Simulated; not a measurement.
Input and command of a calculation (plane waves; scalar-relativistic PAW potentials unless the input names others):

```yaml
crystal:
  lattice:
    - [0.0, 3.0598601169, 3.0598601169]
    - [3.0598601169, 0.0, 3.0598601169]
    - [3.0598601169, 3.0598601169, 0.0]
  atoms:
    - { symbol: In, position: [0.0, 0.0, 0.0] }
    - { symbol: Sb, position: [0.75, 0.75, 0.75] }
basis:
  ecutwfc: 420
kpoints:
  mp_grid: { grid: [12, 12, 12] }
hamiltonian:
  xc: pbe
scf:
  occupations: { method: fermi_dirac, width: 0.15 }
  mixing: { algorithm: anderson, beta: 1.5, ndim: 1, preconditioner: none }
  max_iter: 50
output:
  forces: true
  eigenvalues: true
  stress: true
```

```bash
dft run input.yaml --threads 1 --pin off --max-ram 3072MiB --backend cpu --events-out ev --progress --plain --runs-dir out
```

**Question.** What will the program do with this input?

**Answer.** The program refuses it, because of mixing far too strong (scf.mixing: not typed → {"algorithm": "anderson", "beta": 1.5, "ndim": 1, "preconditioner": "none"}). Without that key it is accepted.

Abridged log:
```
Error: invalid value for `scf.mixing.beta`: must be finite and in (0, 1]; got 1.5
```